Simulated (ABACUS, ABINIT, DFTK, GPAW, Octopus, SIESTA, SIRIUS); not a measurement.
**CaC2: 7 runs at one level of theory**

```
Ca C
1.0
    -1.93430    1.93430    3.20211
     1.93430   -1.93430    3.20211
     1.93430    1.93430   -3.20211
Ca C
1 2
Cartesian
  0.0000 0.0000 0.0000
  0.0000 0.0000 2.5752
  0.0000 0.0000 3.8290
```

The cell comes from a database or a generator and needn't be the stable form of this composition.

Alike in all runs: task single point; functional PBEsol; k mesh 10 × 10 × 10; occupations fermi-dirac, width 0.05 eV; no spin polarisation; no spin-orbit coupling. Pressure is positive in compression and, in plane waves, holds the error of the finite cutoff.

| program and potentials | plane-wave cutoff (eV) | notes | band gap (eV) | pressure (GPa) | largest force (eV/Å) |
| --- | --- | --- | --- | --- | --- |
| SIESTA, files PseudoDojo sr-pbesol-0.4.1-standard, DZP (energy shift 0.003 Ry; two zetas on semicore shells; d shell added on Ca) | - | atomic basis | 1.24 | 2.37 | 3.509 |
| ABINIT, PseudoDojo NC SR PBEsol v0.4.1 standard | 1116 | - | 1.21 | -1.20 | 0.757 |
| GPAW, PAW data sets generated for this functional | 800 | - | 1.22 | -1.23 | 0.641 |
| Octopus, pseudodojo_pbesol (PseudoDojo 0.4, PBEsol) | - | - | ? | - | ? |
| ABACUS, PseudoDojo NC SR 0.4.1 PBEsol standard, plane waves | 1116 | - | 1.21 | -1.20 | 0.757 |
| SIRIUS, PseudoDojo 0.4.1 PBEsol standard (scalar relativistic) | 1127 | - | 1.21 | -1.19 | 0.757 |
| DFTK, PseudoDojo SR PBEsol 0.4.1 standard (PBEsol) | 1116 | - | 1.21 | -1.20 | 0.757 |

Task: Estimate from the other rows what the run with Octopus, pseudodojo_pbesol (PseudoDojo 0.4, PBEsol) gave.

Result: Band gap 1.21 eV; largest force 0.760 eV/Å. The other rows, which needn't bracket it: band gap 1.21 to 1.24; pressure -1.23 to 2.37; largest force 0.641 to 3.509.

Wall-clock times with 3 atoms in the input: PBEsol single point in GPAW, 82 s on one thread. The hosts were shared, so the times are rough.
